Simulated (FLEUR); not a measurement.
## Bi: equation of state with LDA

Crystal: Bi.

```xyz
2
Lattice="3.4886 -3.1326 0.0000 3.4886 3.1326 0.0000 -1.2602 0.0000 3.1136" Properties=species:S:1:pos:R:3 pbc="T T T"
Bi    4.1738    0.0000    2.6695
Bi    1.5432    0.0000    0.4440
```

This isn't the form of Bi at room conditions, which is rhombohedral.

```json
{
 "Program": "FLEUR MaX-R8.1 (later development tree)",
 "Task": "equation of state",
 "Functional": "LDA",
 "Potentials or basis": "all-electron",
 "Basis": "FLAPW",
 "Kmax": "4.1 1/bohr",
 "k mesh": "6 × 6 × 9",
 "Occupations": "fermi-dirac, width 0.05 eV",
 "Spin": "no spin polarisation",
 "Gmax": "12.7 1/bohr",
 "Muffin-tin radii": "Bi 2.66 bohr",
 "lmax": "Bi 10",
 "lnonsphr": "Bi 10",
 "Local orbitals a species": "Bi 5"
}
```

The equilibrium volume is 31.63 Å³/atom (rough: see the caveat) and the bulk modulus at fixed shape and positions is 59 GPa (rough).

Energy against volume, from the lowest point:
```
volume (Å³/atom)  energy (meV/atom)
          31.984               0.00
          32.665               5.14
          34.026              28.42
          35.387              65.82
          36.067              88.83
```

Caveat: the minimum lies near or beyond the end of the volumes run; the cell was scaled at fixed shape and fractional positions, which overstates the stiffness of a crystal with free parameters, most of all of layers and chains.
